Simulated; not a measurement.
## SrC$_{2}$ under several functionals and dispersion corrections (calculated)

Starting cell:

Space group C2/c (No. 15). a = 7.035 Å, b = 4.423 Å, c = 7.806 Å, α = 90.00°, β = 107.97°, γ = 90.00°
```
atom  site  symmetry       x       y       z
  Sr    4e         2  0.0000  0.1788  0.2500
   C    8f         1  0.7747  0.6474  0.0586
```

Plane waves and PAW, scalar-relativistic (no spin–orbit coupling), 6×6×4 k-mesh. No spin polarisation. In the setting of the table the starting cell (space group C2/c) has 4.155 × 4.155 × 7.806 Å, angles 105.1 / 105.1 / 64.3°. Each functional was followed to zero pressure with shape and atoms relaxed, then fitted over four more volumes within ±4 % of it.

Question: What cell, stiffness and gap does each give?

Answer: 
| functional | V0 (Å³/atom) | cell | B0 (GPa) | B′ from the pressures | gap on the mesh | cutoff (eV) |
| --- | --- | --- | --- | --- | --- | --- |
| PBE + D3(BJ)-ATM | 19.00 | 4.133 × 4.133 × 7.775 Å, angles 105.0 / 105.0 / 64.4° | 45 | – | 2.20 eV | 420 |
| r2SCAN + rVV10 | 18.96 | 4.141 × 4.141 × 7.669 Å, angles 104.3 / 104.3 / 64.7° | 49 | – | 2.44 eV | 500 |
| RPBE | 20.43 | 4.239 × 4.239 × 7.995 Å, angles 105.8 / 105.8 / 64.0° | 39 | – | 2.52 eV | 420 |

The volumes span 7.8 %, from r2SCAN + rVV10 to RPBE, and the stiffness falls as the cell grows. B′ is left blank where a third-order fit to these five points leaves it in doubt.

Caveats: gaps at these levels are rough, and mostly too small.

Points behind the fit for RPBE:

```csv
V (Å³/atom),E − Emin (meV/atom),P (GPa)
19.557,4.88,1.86
19.964,1.37,0.99
20.372,0.00,0.11
20.779,0.71,-0.68
21.186,3.22,-1.35
```

SrC₂ comes out as a fairly soft insulator with all three functionals, as expected for a salt of Sr²⁺ and acetylide ions. The triple bond within each C₂²⁻ unit is very stiff, so compression is probably taken up mainly by the ionic contacts between cations and dumbbells and by tilting of the dumbbells. Longer contacts weaken the restoring force, which fits the drop in bulk modulus from 49 to 39 GPa as the cell expands. RPBE's larger volume may reflect its more repulsive exchange, the absence of a dispersion term, or both.

The gap does not follow volume in the same way. PBE + D3(BJ)-ATM and r2SCAN + rVV10 give nearly equal volumes but gaps of 2.20 and 2.44 eV, so volume alone cannot set the gap. The wider gap with RPBE would be consistent with reduced overlap and narrower bands in the expanded lattice. The comparison does not establish whether this monoclinic form is favoured over other acetylide packings.

Cost: 18 of the runs behind this (inputs of 6 atoms) took 4.8 to 40 s of wall time each (median 16 s), on 4 threads of Arm Neoverse V2. Launch command: `dft run input.yaml --threads 4 --pin off --max-ram 8192MiB --backend cpu --events-out ev --progress --plain --runs-dir out`. The hosts were shared with other jobs. The program was a development build.
